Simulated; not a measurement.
YbMgPd, space group Pnma, a conversion between chain and input file

With the Python package of the program (0.2.0).

The script reads `ybmgpd.yaml`:
```yaml
crystal:
  lattice:
    - [7.294, 0.0, 0.0]
    - [0.0, 4.243, 0.0]
    - [0.0, 0.0, 8.505]
  atoms:
    - { symbol: Yb, position: [0.03129, 0.25, 0.67482] }
    - { symbol: Yb, position: [0.46871, 0.75, 0.17482] }
    - { symbol: Yb, position: [0.53129, 0.25, 0.82518] }
    - { symbol: Yb, position: [0.96871, 0.75, 0.32518] }
    - { symbol: Mg, position: [0.1393, 0.25, 0.0612] }
    - { symbol: Mg, position: [0.3607, 0.75, 0.5612] }
    - { symbol: Mg, position: [0.6393, 0.25, 0.4388] }
    - { symbol: Mg, position: [0.8607, 0.75, 0.9388] }
    - { symbol: Pd, position: [0.26713, 0.25, 0.37288] }
    - { symbol: Pd, position: [0.23287, 0.75, 0.87288] }
    - { symbol: Pd, position: [0.76713, 0.25, 0.12712] }
    - { symbol: Pd, position: [0.73287, 0.75, 0.62712] }
kpoints:
  mp_grid: { grid: [3, 6, 3] }
hamiltonian:
  xc: lda
  hubbard: { sites: [{ species: Yb, l: f, u_eff: 4.0 }], double_counting: fll }
scf:
  occupations: { method: fermi_dirac, width: 0.05 }
basis:
  ecutwfc: "31 Ry"
output:
  forces: true
  stress: true
accuracy: low
elastic:
  mode: relaxed_ion
```

At the Python prompt:
```pycon
>>> import dft
>>> job = dft.Calculation.from_yaml("ybmgpd.yaml")
>>> print(job.to_python())
(
    az.Lattice.of(((7.294, 0.0, 0.0), (0.0, 4.243, 0.0), (0.0, 0.0, 8.505)))
    .atom("Yb", (0.03129, 0.25, 0.67482))
    .atom("Yb", (0.46871, 0.75, 0.17482))
    .atom("Yb", (0.53129, 0.25, 0.82518))
    .atom("Yb", (0.96871, 0.75, 0.32518))
    .atom("Mg", (0.1393, 0.25, 0.0612))
    .atom("Mg", (0.3607, 0.75, 0.5612))
    .atom("Mg", (0.6393, 0.25, 0.4388))
    .atom("Mg", (0.8607, 0.75, 0.9388))
    .atom("Pd", (0.26713, 0.25, 0.37288))
    .atom("Pd", (0.23287, 0.75, 0.87288))
    .atom("Pd", (0.76713, 0.25, 0.12712))
    .atom("Pd", (0.73287, 0.75, 0.62712))
    .calculation()
    .accuracy("low")
    .basis(cutoff=421.77648681281397)
    .kpoints(3, 6, 3)
    .functional("lda")
    .hubbard(double_counting="fll")
    .hubbard("Yb", "f", u_eff=4.0)
    .occupations(method="fermi_dirac", width=0.05)
    .elastic(mode="relaxed_ion")
    .forces()
    .stress()
)
```

The input is only written out: it wasn't run, and its settings aren't tested.

Time and hardware: the run behind this (12 atoms in its input) needed 0.5 s of wall time on one thread of Arm Neoverse V1. The host was shared with other jobs. The program was a development build.
